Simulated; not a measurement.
Runs of the program on FeI2. It takes space group P-3m1 (No. 164, trigonal). Conventional cell: a = 4.040 Å, b = 4.040 Å, c = 6.750 Å, α = 90.00°, β = 90.00°, γ = 120.00°. Around I (site symmetry 3m) lie 3 Fe at 2.88 Å. Fe (site symmetry -3m) is surrounded by 6 I at 2.88 Å.

```csv
task,level,cell,smearing,points for each segment of the path,gap on the mesh (eV),pressure (GPa),moment (μB),largest force (eV/Å)
relaxation of cell and atoms,BLYP+D4,relaxed,fermi-dirac 0.05 eV,-,none,0.0,4.00,-
band structure,PBEsol,as given,fermi-dirac 0.05 eV,14,none,(a),4.00,0.76
single point,PBE,as given,gaussian 0.029 eV,-,none,-1.2,4.00,0.59
single point,PBE,as given,fermi-dirac 0.05 eV,-,none,-1.2,4.00,0.58
```

Alike in all rows: potentials or basis built-in PAW; spin collinear, ferromagnetic start; k mesh 8 × 8 × 4; cutoff (eV) 420.

**Question.** Fill in the values left out.

**Answer.** (a) -3.7.

Caveats: semilocal functionals often make such compounds metallic where correlation or magnetic order opens a gap, which also shifts bond lengths; the cell's inner coordinates are idealised or old, which leaves forces on the atoms (some runs); this functional lacks dispersion, which binds the layers, so the pressure and a relaxed spacing across them are unreliable (some runs); the PAW data sets come from PBE, with cores solved anew for the run's functional, which leaves a small shift of forces and pressure (some runs); the plane-wave basis is chosen anew once the cell has moved, so the energies of steps on either side of that aren't comparable (some runs); spin-orbit coupling is left out, which moves the levels of the heavy elements (some runs).

A k mesh can miss the band edges, and the runs leave out spin-orbit coupling on I.

A gap of «none» marks a metal or a gap under the smearing width.

Wall time of the runs with 3 atoms in the input: PBE single point (2 runs), 9.2 to 12 s each; PBEsol band structure, 34 s; BLYP+D4 cell relaxation, 55 s. They ran on 2 threads of various Arm Neoverse and Intel Xeon processors. Launch command of the longest: `dft run input.yaml --threads 2 --pin off --max-ram 5632MiB --backend cpu --events-out ev --progress --plain --runs-dir out`. This isn't a like-for-like benchmark. The hosts were shared with other jobs. The program was a development build.
